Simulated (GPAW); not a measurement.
HgS:

```
Hg S
1.0
     0.00000    2.79076    2.79076
     2.79076    0.00000    2.79076
     2.79076    2.79076    0.00000
Hg S
1 1
Direct
  0.00000 0.00000 0.00000
  0.50000 0.50000 0.50000
```

Measurements of this composition are mostly on another form, of space group No. 152.

Base run:

- Program: GPAW 26.7.0
- Functional: PBE
- Potentials or basis: GPAW PAW data sets (gpaw-data 1.2.1)
- Cutoff: 600 eV
- Basis: pw
- k mesh: 8 × 8 × 8
- Occupations: fermi-dirac, width 0.05 eV
- Spin: no spin polarisation

Its results: pressure -0.2 GPa.

Question: The run is repeated on the same cell with these changes: functional from PBE to r2SCAN. What comes out?

Answer: Pressure -1.8 GPa.

Caveats: the PAW data sets were made with another functional, which shifts forces and pressure a little (some runs).

Timing: of two timed runs behind this (inputs of 2 atoms), the shorter took 18 s of wall time and the longer 2.4 min, on one thread of Arm Neoverse V1 or Arm Neoverse V2. The hosts were shared with other jobs.
